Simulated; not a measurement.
## GaN: a jump of Mg

Theory: DFT PBE, scalar-relativistic, plane waves, PAW. Settings: 420 eV cutoff, 3×3×3 k-mesh, Gaussian smearing of 0.02 eV, no spin polarisation.

Host crystal, relaxed:

```
Ga N
1.0
     0.00000    2.27424    2.27424
     2.27424    0.00000    2.27424
     2.27424    2.27424    0.00000
Ga N
1 1
Direct
  0.00000 0.00000 0.00000
  0.75000 0.75000 0.75000
```

In a supercell of 16 host sites with charge +2, interstitial Mg hops to an equivalent place, moving 3.21 Å between the relaxed ends. Climbing-image nudged elastic band at fixed cell with images 0 (start) to 4 (end), the path measured over all atoms, converged to 0.05 eV/Å; the order of the saddle wasn't checked, and the small cell leaves errors of about a tenth of an eV.

Supercell rows in host cell vectors: 0 2 0; 0 2 -2; -2 2 0. Mg was set at (0.250, 0.250, 0.250) of the host cell.

At the relaxed start Mg has 4 Ga at 2.15 Å, 6 N at 2.23 Å.

**Question.** How high is the barrier, and where does the atom pass?

**Answer.** 0.22 eV at image 3, where Mg has 3 N at 1.98 Å, 3 Ga at 2.14 Å, 1 Ga at 2.49 Å. An image lies below the start, so the start isn't the lowest place along this path.

Cost: 1 run of about 16 core-minutes, on Arm Neoverse V2 (shared hosts).